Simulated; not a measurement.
## TaO₂: do energies and stresses tell the same story?

Computed with an electronic-structure code, DFT PBE, scalar-relativistic, plane waves, PAW.

Plane waves to 420 eV, a k mesh through Γ of 8×8×12 on the computed 6-atom cell and Gaussian smearing (0.10 eV); no spin polarisation.

Relaxed cell: P4_2/mnm, a = 4.996 Å, b = 4.996 Å, c = 2.878 Å, α = 90.00°, β = 90.00°, γ = 90.00°, 6 atoms in the primitive cell. Whether it is the stable form of this composition wasn't checked.

Energies at zero smearing and pressures from the stress tensor, at volumes with shape and atoms relaxed:
```tsv
V (Å³/atom)	E − E(first) (meV/atom)	P (GPa)
10.534	0.00	43.03
10.893	-80.85	29.51
11.253	-133.74	18.02
11.612	-162.85	8.27
11.971	-171.81	0.00
12.330	-163.68	-7.01
12.689	-141.13	-12.90
13.168	-92.74	-19.25
```

Problem. Check P = −dE/dV between neighbouring volumes, and get the bulk modulus from the pressures alone.

Solution. With 1 eV/Å³ = 160.2 GPa:
```json
{"middle V (Å³/atom)": "10.714", "−ΔE/ΔV (GPa)": "36.072", "mean P (GPa)": "36.270"}
{"middle V (Å³/atom)": "11.073", "−ΔE/ΔV (GPa)": "23.595", "mean P (GPa)": "23.764"}
{"middle V (Å³/atom)": "11.432", "−ΔE/ΔV (GPa)": "12.986", "mean P (GPa)": "13.145"}
{"middle V (Å³/atom)": "11.791", "−ΔE/ΔV (GPa)": "3.998", "mean P (GPa)": "4.133"}
{"middle V (Å³/atom)": "12.150", "−ΔE/ΔV (GPa)": "-3.627", "mean P (GPa)": "-3.505"}
{"middle V (Å³/atom)": "12.509", "−ΔE/ΔV (GPa)": "-10.059", "mean P (GPa)": "-9.954"}
{"middle V (Å³/atom)": "12.928", "−ΔE/ΔV (GPa)": "-16.193", "mean P (GPa)": "-16.077"}
```

The two differ by 0.20 GPa at most. The mean of two end pressures misses the average over a step by about ΔV² P″/12, up to 0.18 GPa here; with that taken off 0.03 GPa remains. The stress is the derivative of the free energy, not of the energy at zero smearing, and with free energies 0.01 GPa remains. Around V = 11.971 Å³/atom, the two neighbours give B = −V ΔP/ΔV = 11.971 × 15.28 / 0.718 = 254.6 GPa, against B0 = 252.2 GPa from the Birch–Murnaghan fit of the energies.

Spin–orbit coupling is left out, which can shift energies with elements as heavy as these.

Wall times with 6 atoms in the input, where recorded: PBE fixed-volume relaxation (6 runs), 57 to 70 s each on one thread of Arm Neoverse V1; PBE cell relaxation, 1.7 min on one thread of Intel Xeon at 2.7 GHz; PBE single point, 2.8 min on one thread of Intel Xeon at 2.7 GHz. Launch command: `dft run input.yaml --threads 1 --pin off --max-ram 2560MiB --backend cpu --events-out ev --progress --plain --runs-dir out`. The times give a sense of scale, and aren't a controlled comparison. The hosts were shared, so the times are rough. The program was a development build.
